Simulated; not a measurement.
All numbers below come from DFT PBE, scalar-relativistic, plane waves, PAW. All cells share a 420 eV cutoff and Γ-centred k meshes spaced at most 0.3 Å⁻¹ (0.19 for metals, 2π included).

These are static lattice energies at zero pressure. The comparison covers the computed candidates alone. No run is spin-polarised.

4 distinct structures were compared, and 3 of them are shown here.

Question: Which of these relaxed structures of CsGeBr3 is the lowest in energy?
A.

```
Cs Ge Br
1.0
     5.60759    0.00000    0.00000
     0.00000    5.60759    0.00000
     0.00000    0.00000    5.60759
Cs Ge Br
1 1 3
Cartesian
  0.0000 0.0000 0.0000
  2.8038 2.8038 2.8038
  2.8038 2.8038 0.0000
  2.8038 0.0000 2.8038
  0.0000 2.8038 2.8038
```

B.

```
Cs Ge Br
1.0
     4.33326    2.50181    8.40885
    -4.33326    2.50181    8.40885
     0.00000   -5.00362    8.40885
Cs Ge Br
2 2 6
Direct
  0.00000 0.00000 0.00000
  0.50000 0.50000 0.50000
  0.25000 0.25000 0.25000
  0.75000 0.75000 0.75000
  0.55202 0.94798 0.25000
  0.25000 0.55202 0.94798
  0.94798 0.25000 0.55202
  0.44798 0.05202 0.75000
  0.75000 0.44798 0.05202
  0.05202 0.75000 0.44798
```

C.

```
Cs Ge Br
1.0
     4.01628    2.31880    3.42878
    -4.01628    2.31880    3.42878
     0.00000   -4.63760    3.42878
Cs Ge Br
1 1 3
Cartesian
  0.0000 0.0000 10.2649
  0.0000 0.0000 4.8935
  -1.9134 -1.1047 3.5809
  0.0000 2.2094 3.5809
  1.9134 -1.1047 3.5809
```

Answer: C. The R3m (No. 160) one; the nearest of the others lies 18 meV/atom higher.

Cost: 10 of the runs behind this (PBE cell relaxation; inputs of 2 to 10 atoms) took 8.7 s to 8.3 min of wall time each (median 31 s), on 1 to 4 threads of various AMD EPYC, Arm Neoverse and Intel Xeon processors (where recorded). Launch command of the longest: `dft run input.yaml --threads 1 --pin off --max-ram 2560MiB --backend cpu --events-out ev --progress --plain --runs-dir out`. Some hosts were shared, so the times are rough. The program was a development build.
